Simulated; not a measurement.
**Settings compared: Ba$_{2}$CaOsO$_{6}$**

The input file (plane waves):

```yaml
crystal:
  lattice:
    - [0.0, 4.205553, 4.205553]
    - [4.205553, 0.0, 4.205553]
    - [4.205553, 4.205553, 0.0]
  atoms:
    - { symbol: Ba, position: [0.25, 0.25, 0.25] }
    - { symbol: Ba, position: [0.75, 0.75, 0.75] }
    - { symbol: Ca, position: [0.5, 0.5, 0.5] }
    - { symbol: Os, position: [0.0, 0.0, 0.0] }
    - { symbol: O, position: [0.767, 0.233, 0.233] }
    - { symbol: O, position: [0.233, 0.767, 0.233] }
    - { symbol: O, position: [0.233, 0.767, 0.767] }
    - { symbol: O, position: [0.767, 0.233, 0.767] }
    - { symbol: O, position: [0.233, 0.233, 0.767] }
    - { symbol: O, position: [0.767, 0.767, 0.233] }
  symmetry: { tolerance: 0.0003 }
kpoints:
  mp_grid: { grid: [4, 4, 4], shift: [0, 0, 0] }
magnetization:
  spin_polarized: false
scf:
  occupations: { method: fermi_dirac }
hamiltonian:
  pseudopotentials: { kind: paw }
  xc: r2scan
basis:
  ecutwfc: 500
output:
  forces: true
  stress: true
  eigenvalues: true
```

Run with:

```bash
dft run input.yaml --threads 1 --pin off --max-ram 2560MiB --backend cpu --events-out ev --progress --plain --runs-dir out
```

Origin of the cell: a database entry, scaled a little.

The smearing width isn't typed, so it takes its default of 0.1 eV.

Output of this run (shortened):

```
Pseudopotentials: kind: paw
Pseudopotential: Ba, paw, valence charge 10, recommended cutoff 500 eV (meta_gga), Ba.paw
Pseudopotential: Ca, paw, valence charge 10, recommended cutoff 500 eV (meta_gga), Ca.paw
Pseudopotential: Os, paw, valence charge 16, recommended cutoff 500 eV (meta_gga), Os.paw
Pseudopotential: O, paw, valence charge 6, recommended cutoff 500 eV (meta_gga), O.paw
Functional definition: r2SCAN
  exchange = r2scan_x(k0 = k0, k1 = k1, a1 = a1)
  correlation = r2scan_c
Crystal: 10 atoms, lattice volume = 148.765 Å³
Basis set: ecut = 500 eV, 3767 PW (Γ), exchange–correlation on 180×180×180 points (64 copies of the dense FFT grid, shifted against one another)
Bands: 51, of which v1, the nominal top of the filled ones, is band 41 counted from 1 (40 counted from 0)
[… 15 lines left out …]
Initial density: superposition of atomic densities (neutral atoms: chi_scale 0, normalization atom), corrected by the library's trained network
Functional: x = r2scan, c = r2scan; τ floored in thin density (d = 2e-4 eV/Å³)
SCF iter   1: F=—  HF=-28568.815330 eV  Δρ=8.48e-3  dr2=1.29e-1  dr2_τ=3.82e-1  defer=18
SCF iter   2: F=—  HF=-28569.100221 eV  Δρ=4.79e-3  dr2=3.13e-2  dr2_τ=5.66e-3  defer=26
SCF iter   3: F=—  HF=-28569.094663 eV  Δρ=2.13e-3  dr2=8.93e-3  dr2_τ=1.12e-3  defer=26
SCF iter   4: F=—  HF=-28569.092257 eV  Δρ=6.66e-4  dr2=7.03e-4  dr2_τ=9.31e-5  defer=26
SCF iter   5: F=—  HF=-28569.092262 eV  Δρ=1.76e-4  dr2=9.07e-5  dr2_τ=4.96e-6  defer=26
SCF iter   6: F=—  HF=-28569.092390 eV  Δρ=6.50e-5  dr2=9.48e-6  dr2_τ=4.26e-7  defer=26
SCF iter   7: F=—  HF=-28569.092390 eV  Δρ=2.53e-5  dr2=1.31e-6  dr2_τ=9.69e-8  defer=26
SCF iter   8: F=—  HF=-28569.092389 eV  Δρ=6.54e-6  dr2=1.48e-7  dr2_τ=1.08e-8  defer=26
SCF iter   9: F=-28569.092389 eV  HF=-28569.092389 eV  Δρ=1.89e-6  dr2=8.06e-9  dr2_τ=3.98e-10
SCF 1 converged in 9 iterations: F = -28569.092389 eV  dr2 = 8.06e-9
SCF converged after 9 iterations
Free energy (F): -28569.092389 eV
Harris-Foulkes:  -28569.092389 eV  (|F-HF|=1.91e-9)
Internal energy: -28568.866339 eV  (E = F + TS)
E sigma→0 (E₀):  -28568.979364 eV
Entropy (-TS):   -0.226051 eV (-22.605 meV/atom)
Fermi energy:    10.518630 eV
--- Per-component energies (eV) ---
  E_band       = -450.156926
  E_kinetic    = 2227.803772
  E_local      = -5066.591009  (includes V_loc(G=0)·N_el)
  E_nonlocal   = 457.465638
  E_hartree    = 1924.522977
  E_xc         = -1145.014753
  E_vxc        = -1437.891659  (∫ρ·V_xc dr)
  E_paw        = -21362.281744  (= ΣΔE_a)
  E_vpaw       = -565.118970  (= ΣTr[D̂ρ^β])
  E_aug_tail   = 0.005851  (compensation charges beyond the density's cutoff)
  E_vtau       = 85.126454  (kinetic-family band-sum trace: ∫τ·v_τ [+ j·A + Jᵃ·Aᵃ] dr)
  E_ewald      = -5604.120579
  E_core_change = -0.656492  (= ΣΔE_core)
  E_smearing   = -0.226051  (= −TS)
  Σ components = -28569.092389   (vs F -28569.092389, Δ=0.00e0)
--- Forces (eV/Å), atoms counted from 1 ---
  atom   1  Ba    -0.000000    -0.000000     0.000000
[… 4 lines left out …]
  atom   6  O      0.000000    -1.246441     0.000000
  atom   7  O      1.246441     0.000000     0.000000
  atom   8  O     -0.000000     1.246441     0.000000
  atom   9  O     -0.000000    -0.000000    -1.246441
  atom  10  O     -0.000000    -0.000000     1.246441
  max |Σ_I F_I| component: 1.11e-15 eV/Å
--- Stress (GPa, compression-positive) ---
       -4.847902      -0.000000       0.000000
        0.000000      -4.847902       0.000000
        0.000000       0.000000      -4.847902
  P = ⅓ Tr σ = -4.8479 GPa (-48.479 kbar)
```

The same input was run again with these changes:

1. `scf.occupations.method` fermi_dirac → tetrahedron
2. `basis.xc_grid` default → 1; `hamiltonian.hubbard` default → { sites: [{ species: Os, l: d, u_eff: 3.0 }], double_counting: fll }
3. `accuracy` default → high; `basis.xc_grid` default → 1
4. `scf.algorithm` default → density_mixing

| run | end | SCF iterations | P (GPa) | max force component (eV/Å) | gap on mesh (eV) | moment (μB) | ΔE(σ→0) (meV/atom) |
| --- | --- | --- | --- | --- | --- | --- | --- |
| base | converged | 9 | -4.85 | 1.246 | none | – | 0 |
| 1 | converged | 9 | -5.01 | 1.268 | none | – | 0.92 |
| 2 | converged | 10 | -4.67 | 1.179 | none | – | – |
| 3 | converged | 11 | -4.85 | 1.251 | none | – | -0.10 |
| 4 | converged | 9 | -4.85 | 1.246 | none | – | 0.00 |

Energies are compared only where functional, datasets, charge and starting cell are the same.

Caveats of the base run: no moments, though an odd count or open d shells may carry them; no spin-orbit coupling, though heavy elements are present; the k mesh is coarse if the cell is a metal.

Run 1: forces and stress under tetrahedra may miss the slope of the energy.

Time of the base run: 9.2 s on 1 thread of Intel(R) Xeon(R) Platinum 8488C (Sapphire Rapids), on a shared host, peak memory 0.96 GiB, from the program's own first density.
